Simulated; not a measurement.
**Eu vacancy in EuCu2Sn2, calculated**

Level of theory: PBEsol, collinear spin, scalar-relativistic; plane waves to 420 eV (PAW set soft_2), k-mesh 4×4×2 shifted by half a step.

The relaxed host crystal (no gap at this level of theory):

```
Cu Eu Sn
1.0
     5.50322   -2.11677   -0.03256
     5.50322    2.11677   -0.03256
    -1.52805    0.00000    4.47320
Cu Eu Sn
2 1 2
Direct
  0.25825 0.25825 0.85823
  0.74175 0.74175 0.14177
  0.00000 0.00000 0.00000
  0.64037 0.64037 0.56650
  0.35963 0.35963 0.43350
```

Supercell of 20 atoms, rows of the matrix [[-1,1,-1],[1,-1,-1],[-1,-1,-1]] times the cell vectors; Eu vacancy at (0.000, 0.000, 0.000) in fractions of the cell above. Atoms are relaxed at the host's cell, from a start shaken by 0.03 Å near the defect. The cell loses 1 of its 4 Eu, so this is a heavily defective crystal.

Nearest atoms to the empty Eu site: in the perfect crystal Cu 3.13 Å, Cu 3.13 Å, Cu 3.29 Å, Cu 3.29 Å, Cu 3.29 Å, Cu 3.29 Å, Sn 3.36 Å, Sn 3.36 Å; relaxed Cu 3.09 Å, Cu 3.10 Å, Sn 3.27 Å, Sn 3.27 Å, Sn 3.27 Å, Sn 3.28 Å, Cu 3.31 Å, Cu 3.31 Å.

```
charge  moment of the cell (μB)  gap of the cell on the mesh (eV)
     0                    20.63                              0.00
```

At charge 0 the unpaired electrons sit on atoms with moments (μB): 3 Eu of 6.71.

Formation energy of the neutral defect: 3.54 eV, taking atoms from and to the elements' standard states (no corrections for gases), so it belongs to those chemical potentials alone.

Caveats: 4f shell without a U, which puts 4f levels too near the Fermi level; open f or d shells may hold a state above the lowest; small supercell, so energies and levels can be off by tenths of an eV; one random start near the defect, so other minima are possible.

Wall times, where recorded: PBEsol single point (20 atoms), 27 s; PBEsol cell relaxation (5 atoms), 70 s; PBEsol relaxation (19 atoms), 5.2 min. They ran on 8 threads of Intel Xeon 6975P-C (Granite Rapids). Launch command: `dft run input.yaml --threads 8 --pin off --max-ram 14336MiB --backend cpu --events-out ev --progress --plain --runs-dir out`. Each time covers all that its run computed. The machines were shared with other jobs. The program was a development build.
